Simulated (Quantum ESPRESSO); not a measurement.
Set up this calculation in Quantum ESPRESSO 7.5, as the native input.

```
Task                : single point
Functional          : PBEsol
Potentials or basis : GBRV 1.5 PBEsol
Cutoff              : 762 eV
Density cutoff      : 6095 eV
k mesh              : 10 × 10 × 9
Occupations         : fermi-dirac, width 0.05 eV
Spin                : no spin polarisation
Mixing beta         : 0.5
Most SCF iterations : 120
SCF threshold       : 6e-10 Ry
```

Crystal: B2W.

```
W B
1.0
     3.02000    0.00000    0.00000
    -1.51000    2.61540    0.00000
     0.00000    0.00000    3.05000
W B
1 2
Cartesian
  0.0000 0.0000 0.0000
  1.5100 0.8718 1.5250
  0.0000 1.7436 1.5250
```

The input as run:

pw.in

```
&CONTROL
  calculation = 'scf'
  prefix = 'pwscf'
  outdir = './tmp'
  pseudo_dir = './pseudo'
  tprnfor = .true.
  tstress = .true.
  disk_io = 'low'
/
&SYSTEM
  ibrav = 0
  celldm(1) = 8
  nat = 3
  ntyp = 2
  ecutwfc = 56
  ecutrho = 448
  nbnd = 16
  occupations = 'smearing'
  smearing = 'fd'
  degauss = 0.00367493
/
&ELECTRONS
  conv_thr = 6d-10
  electron_maxstep = 120
  mixing_beta = 0.5
/
ATOMIC_SPECIES
W    183.8400 w_pbesol_v1.2.uspp.F.UPF
B     10.8100 b_pbesol_v1.4.uspp.F.UPF
CELL_PARAMETERS alat
  0.7133716120462   0.0000000000000   0.0000000000000
 -0.3566858060231   0.6177979383638   0.0000000000000
  0.0000000000000   0.0000000000000   0.7204580850136
ATOMIC_POSITIONS crystal
W      0.0000000000    0.0000000000    0.0000000000
B      0.6666666667    0.3333333333    0.5000000000
B      0.3333333333    0.6666666667    0.5000000000
K_POINTS automatic
10 10 9 0 0 0
```

pp_density.in

```
&INPUTPP
  prefix = 'pwscf'
  outdir = './tmp'
  filplot = 'density.dat'
  plot_num = 0
/
&PLOT
  nfile = 1
  filepp(1) = 'density.dat'
  iflag = 3
  output_format = 6
  fileout = 'density.cube'
/
```

pp_potential.in

```
&INPUTPP
  prefix = 'pwscf'
  outdir = './tmp'
  filplot = 'potential.dat'
  plot_num = 11
/
&PLOT
  nfile = 1
  filepp(1) = 'potential.dat'
  iflag = 3
  output_format = 6
  fileout = 'potential.cube'
/
```

Potentials or basis: GBRV 1.5 PBEsol.

Run with:

```sh
$ OMP_NUM_THREADS=1 mpirun -n 2 pw.x -nk 2 -in pw.in > pw.out
$ OMP_NUM_THREADS=1 mpirun -n 1 pp.x -in pp_density.in > pp_density.out
$ OMP_NUM_THREADS=1 mpirun -n 1 pp.x -in pp_potential.in > pp_potential.out
```

It gave:

| Property | Result |
| --- | --- |
| Pressure | 30.5 GPa |
| Band gap on the k mesh | none (metal or under the smearing width) |

Caveat: the pressure on the cell as given is tens of GPa.

Wall time 16 s on 2 MPI ranks on Arm Neoverse V1 (shared host), peak memory 0.3 GiB a rank.
